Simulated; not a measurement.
# HfWC2 under strains and displacements

Computed with an electronic-structure code, DFT PBEsol, scalar-relativistic, plane waves, PAW.

Settings: cutoff 420 eV, Γ-centred mesh 15×15×15 on the computed 4-atom cell, Gaussian smearing of 0.10 eV; no spin polarisation.

Reference cell:

```
CELL_PARAMETERS angstrom
1.58808 0.91688 5.21307
-1.58808 0.91688 5.21307
0.00000 -1.83376 5.21307
ATOMIC_POSITIONS crystal
Hf 0.00000 0.00000 0.00000
W 0.50000 0.50000 0.50000
C 0.24575 0.24575 0.24575
C 0.75425 0.75425 0.75425
```

Each variant moves atoms of this cell by the vectors given, if any (Å), and then applies a symmetric strain (tensor components, Cartesian axes). The reference cell isn't relaxed at this level. Energies are per atom at zero smearing, counted from the lowest variant. Pressure is positive in compression.

1. strain (xx yy zz yz xz xy, %) 0.39 0.39 -5.61 0.00 0.00 0.00; moves: C3 (0.000, 0.000, -0.354); C4 (0.000, 0.000, 0.354)
2. strain (xx yy zz yz xz xy, %) 2.59 2.59 4.09 0.00 0.00 0.00; moves: Hf1 (0.000, 0.000, -0.094); W2 (0.000, 0.000, -0.083); C3 (0.000, 0.000, -0.083); C4 (0.000, 0.000, 0.260)
3. strain (xx yy zz yz xz xy, %) -1.60 -1.60 1.40 0.00 0.00 0.00; moves: C3 (0.000, 0.000, 0.141); C4 (0.000, 0.000, -0.141)
4. strain (xx yy zz yz xz xy, %) -2.88 -2.88 3.12 0.00 0.00 0.00; moves: C3 (0.000, 0.000, -0.042); C4 (0.000, 0.000, 0.042)

```tsv
variant	ΔE (meV/atom)	P (GPa)	largest force (eV/Å)	space group
1	625.8	27.77	7.42	R-3m
2	265.8	-21.98	3.49	R3m
3	80.6	-1.84	3.13	R-3m
4	0.0	0.83	0.84	R-3m
```

Spin–orbit coupling is left out, which can shift energies with elements as heavy as these.

Time and hardware: 4 timed runs behind this (PBEsol single point; inputs of 4 atoms) needed 21 to 42 s of wall time each, on one thread (processor not recorded). The program was a development build.
